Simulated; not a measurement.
NaOH (Cmcm) from a database structure was relaxed with 3 functionals in a plane-wave code, cell and atoms free, the symmetry of the start kept (meshes: PBE-D3(BJ) 8×8×8, r2SCAN+rVV10 8×8×8, PBE-D4 8×8×8). Spin-unpolarised throughout; all numbers are computed.

The PBE-D3(BJ) result:
```
Na H O
1.0
     1.69651   -5.41558    0.00000
     1.69651    5.41558    0.00000
     0.00000    0.00000    3.37400
Na H O
2 2 2
Direct
  0.34167 0.65833 0.25000
  0.65833 0.34167 0.75000
  0.03927 0.96073 0.25000
  0.96073 0.03927 0.75000
  0.87115 0.12885 0.75000
  0.12885 0.87115 0.25000
```

It is orthorhombic, Cmcm (No. 63); a = 3.393 Å, b = 10.831 Å, c = 3.374 Å in the conventional setting, 10.33 Å³ an atom. Around Na lie 5 O at 2.31–2.41 Å; around H lie 1 O at 0.97 Å; around O lie 1 H at 0.97 Å and 5 Na at 2.31–2.41 Å.

(1) Order the functionals by the relaxed volume, smallest first.
A. PBE-D4
B. r2SCAN+rVV10
C. PBE-D3(BJ)

(2) What lattice does r2SCAN+rVV10 give?

(3) How does the cell change with PBE-D4?

Answers

(1) B (10.22 Å³/atom), C (10.33 Å³/atom), A (10.83 Å³/atom).

(2) a = 3.367 Å, b = 10.852 Å, c = 3.356 Å; the volume differs by -1.1 % from PBE-D3(BJ)'s. Na has 5 O at 2.28–2.40 Å; H has 1 O at 0.96 Å; O has 1 H at 0.96 Å and 5 Na at 2.28–2.40 Å.

(3) a = 3.418 Å, b = 11.178 Å, c = 3.402 Å; the volume differs by +4.8 % from PBE-D3(BJ)'s. Na has 5 O at 2.32–2.43 Å; H has 1 O at 0.97 Å; O has 1 H at 0.97 Å and 5 Na at 2.32–2.43 Å.

Wall times with 6 atoms in the input: PBE band structure, 3.1 s; PBE-D3(BJ) relaxation, 12 s; PBE-D4 relaxation, 21 s; r2SCAN+rVV10 relaxation, 30 s. They ran on 4 threads of AMD EPYC 7R43 (Zen 3). The times give a sense of scale, and aren't a controlled comparison. The hosts were shared, so the times are rough. The program was a development build.
